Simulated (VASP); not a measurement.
A run of VASP 6.6.1:

File INCAR:

```
SYSTEM = NbB2
PREC = Accurate ; ENCUT = 600
EDIFF = 1E-6 ; ISMEAR = 0
SIGMA = 0.05 ; LREAL = .False.
LASPH = .True. ; NELM = 80
ALGO = Fast ; ISIF = 3
LWAVE = .False. ; LCHARG = .False.
GGA = PE ; IBRION = 2
NSW = 80 ; EDIFFG = -0.01
```

File KPOINTS:

```
regular mesh
0
Gamma
  14 14 12
  0 0 0
```

Contents of POSCAR:

```
NbB2
1.0
    3.0860000000      0.0000000000      0.0000000000
   -1.5430000000      2.6725543961      0.0000000000
    0.0000000000      0.0000000000      3.3060000000
Nb B
1 2
Direct
    0.0000000000      0.0000000000      0.0000000000
    0.3333333333      0.6666666667      0.5000000000
    0.6666666667      0.3333333333      0.5000000000
```

Potentials or basis: VASP PAW PBE potentials, release 64 (Nb_sv, B).

Launch:

```sh
$ cat potpaw_PBE.64/Nb_sv/POTCAR potpaw_PBE.64/B/POTCAR > POTCAR
$ mpirun -np 1 vasp_std > vasp.out
```

Hardware: 1 thread of Intel(R) Xeon(R) Platinum 8259CL CPU @ 2.50GHz (Skylake/Cascade Lake) (shared host).

Estimate the wall time of this run.

Run time: 6.9 min on 1 thread of Intel(R) Xeon(R) Platinum 8259CL CPU @ 2.50GHz (Skylake/Cascade Lake) (shared host), peak memory 0.23 GiB. Counts: scf iterations 80, k points 168, ion steps 5.
